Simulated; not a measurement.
## Energy landscape near a YB$_{2}$ structure

Method: DFT PBE, scalar-relativistic, plane waves, PAW.

Plane waves to 420 eV, a k mesh through Γ of 15×15×12 on the computed 3-atom cell and Gaussian smearing (0.10 eV); no spin polarisation.

Reference cell:

```
Y B
1.0
     3.30420    0.00000    0.00000
    -1.65210    2.86152    0.00000
     0.00000    0.00000    3.84650
Y B
1 2
Direct
  0.00000 0.00000 0.00000
  0.33333 0.66667 0.50000
  0.66667 0.33333 0.50000
```

Each variant moves atoms of this cell by the vectors given, if any (Å), and then applies a symmetric strain (tensor components, Cartesian axes). The reference cell isn't relaxed at this level. Energies are per atom at zero smearing, counted from the lowest variant. Pressure is positive in compression.

1. strain (xx yy zz yz xz xy, %) -3.11 -3.11 5.89 0.00 0.00 0.00
2. strain (xx yy zz yz xz xy, %) -4.18 -4.18 1.81 0.00 0.00 0.00
3. strain (xx yy zz yz xz xy, %) -4.03 -4.03 -2.53 0.00 0.00 0.00

```
result  ΔE (meV/atom) P (GPa)
     A            0.0     0.89
     B           31.0    21.09
     C            3.1    12.01
```

Problem. Which variant gave which result?

Solution. A is 1, B is 3, C is 2. The pressure falls as the cell grows: from the smallest volume to the largest the variants are 3, 2, 1.

Timing: 3 timed runs behind this (PBE single point; inputs of 3 atoms) took 9.8 to 13 s of wall time each, on one thread (processor not recorded). Launch command: `dft run input.yaml --threads 1 --pin off --max-ram 1331MiB --backend cpu --events-out ev --progress --plain --runs-dir out`. The program was a development build.
